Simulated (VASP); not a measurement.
Set up this calculation in VASP 6.6.1, as the native input.

```
Task                   : relaxation of cell and atoms
Functional             : PBE
Potentials or basis    : VASP PAW PBE potentials, release 64 (Hf_pv, Si)
Cutoff                 : 600 eV
k mesh                 : 8 × 8 × 7
Occupations            : fermi-dirac, width 0.05 eV
Spin                   : no spin polarisation
Further INCAR settings : ALGO = Normal; EDIFF = 1e-06; IBRION = 2; EDIFFG = -0.01; NSW = 60; ISIF = 3
```

The structure of HfSi2 lies in POSCAR:

```
HfSi2
1.0
    1.8360000000     -7.2850000000      0.0000000000
    1.8360000000      7.2850000000      0.0000000000
    0.0000000000      0.0000000000      3.6410000000
Hf Si
2 4
Direct
    0.1060000000      0.8940000000      0.2500000000
    0.8940000000      0.1060000000      0.7500000000
    0.7500000000      0.2500000000      0.2500000000
    0.2500000000      0.7500000000      0.7500000000
    0.4410000000      0.5590000000      0.2500000000
    0.5590000000      0.4410000000      0.7500000000
```

These files were run (other wordings do the same):

INCAR

```
SYSTEM = HfSi2
ALGO = Normal
EDIFF = 1E-6
EDIFFG = -0.01
ENCUT = 600
GGA = PE
IBRION = 2
ISIF = 3
ISMEAR = -1
LASPH = .TRUE.
LCHARG = .FALSE.
LREAL = .FALSE.
LWAVE = .FALSE.
NELM = 60
NSW = 60
PREC = Accurate
SIGMA = 0.05
```

KPOINTS

```
k-points
0
G
  8 8 7
  0 0 0
```

Potentials or basis: VASP PAW PBE potentials, release 64 (Hf_pv, Si).

Launch:

```bash
$ cat potpaw_PBE.64/Hf_pv/POTCAR potpaw_PBE.64/Si/POTCAR > POTCAR
$ mpirun -np 1 vasp_std > vasp.out
```

It gave:

The relaxed volume is 16.39 Å³/atom and the relaxed cell is a = 7.527 Å, b = 7.527 Å, c = 3.661 Å, α = 90.00°, β = 90.00°, γ = 151.69°. The space group after relaxing (to 0.05 Å) is Cmcm (No. 63), the energy gained by relaxing is 9.3 meV/atom and the ionic steps are 11. The pressure after relaxing is 0.0 GPa and the largest force after relaxing is 0.007 eV/Å. The band gap on the k mesh is none (metal or under the smearing width).

It took 24 min on 1 thread of Intel(R) Xeon(R) Platinum 8259CL CPU @ 2.50GHz (Skylake/Cascade Lake), with other jobs on the host, peak memory 0.45 GiB.
